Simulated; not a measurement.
CsBrF6 (started from an entry of an open crystallographic database), relaxed with r2SCAN: space group R-3 (No. 148), trigonal; conventional cell a = 7.874 Å, c = 7.996 Å, 17.89 Å³ an atom. Cs has 12 F at 3.13–3.27 Å; Br has 6 F at 1.88 Å; F has 1 Br at 1.88 Å and 2 Cs at 3.13–3.27 Å. The primitive cell holds 8 atoms in 143.11 Å³. Calculated for a static, non-magnetic cell.

Computed values: PBE gives a gap of 4.10 eV and PBE0 (25 % exact exchange) 6.02 eV; one over PBE's mean ε∞ is 0.412. HSE06 (4×4×4) gives a least gap of 5.26 eV, direct.

**Question.** What is the density?

**Answer.** The cell holds 1 Cs, 1 Br, 6 F: M = 1×132.905 + 1×79.904 + 6×18.998 = 326.80 u in V = 143.11 Å³. ρ = 1.66054 × M/V = 1.66054 × 326.80/143.11 = 3.792 g/cm³, for the static r2SCAN lattice.

**Question.** Taking the gap as linear in the share of unscreened exchange, estimate the gap of the hybrid whose share is 1/ε∞.

**Answer.** The slope is (6.02 − 4.10)/0.25 = 7.68 eV per unit share, so E_g ≈ 4.10 + 7.68 × 0.412 = 7.26 eV. The run with that share gives 7.32 eV (4×4×4 mesh), +0.06 eV from the straight line.

**Question.** At what wavelength does absorption set in by HSE06, excitons left aside?

**Answer.** λ = 1239.84 eV nm/E: 236 nm for the least gap. That lies in the ultraviolet, so by this gap the crystal is transparent to visible light.

The runs are scalar-relativistic, without spin-orbit coupling.

The meshes of the hybrids are coarse, so their gaps aren't converged to the digits shown.

Cost: 8 timed runs behind this (inputs of 8 atoms) needed 6.6 s to 3.5 min of wall time each (median 60 s), on 4 threads of Intel Xeon Platinum 8259CL (Skylake/Cascade Lake). Among them: PBE band structure, 7.4 s; PBE relaxation, 32 s; r2SCAN relaxation, 65 s; HSE06 single point, 3 min; PBE0 single point, 3.1 min. Each time covers all that its run computed. The hosts were shared, so the times are rough. The program was a development build.
